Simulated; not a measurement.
A plane-wave DFT run (scalar-relativistic PAW potentials unless the input names others): input and command.

```yaml
crystal:
  lattice:
    - [2.6516468627, 1.53092903, 4.547829308]
    - [-2.6516468627, 1.53092903, 4.547829308]
    - [0.0, -3.06185806, 4.547829308]
  atoms:
    - { symbol: In, position: [0.5, 0.5, 0.5] }
    - { symbol: Co, position: [0.0, 0.5, 0.5] }
    - { symbol: Co, position: [0.5, 0.5, 0.0] }
    - { symbol: Co, position: [0.5, 0.0, 0.5] }
    - { symbol: Sn, position: [0.0, 0.0, 0.0] }
    - { symbol: S, position: [0.2215579297, 0.2215579297, 0.2215579297] }
    - { symbol: S, position: [0.7784420703, 0.7784420703, 0.7784420703] }
basis:
  ecutwfc: 420
kpoints:
  mp_grid: { grid: [12, 12, 12] }
hamiltonian:
  xc: pbe
scf:
  max_iter: 80
output:
  forces: true
  eigenvalues: true
  stress: true
```

```bash
dft run input.yaml --threads 1 --pin off --max-ram 2560MiB --backend cpu --events-out ev --progress --plain --runs-dir out
```

Problem. What will the program do with this input?

Solution. The program refuses it, because of no occupation method (scf.occupations: {"method": "gaussian", "width": 0.01} → not typed). With the sound run's settings it is accepted.

Abridged log:
```
Error: YAML parse error: `scf.occupations.method` is required: fixed only where the cell keeps a band gap throughout the run, explicit beside scf.occupations.values (under evaluate: without them), else a smearing such as fermi_dirac (scf.occupations.width is optional; its entry in the input reference gives the default)
```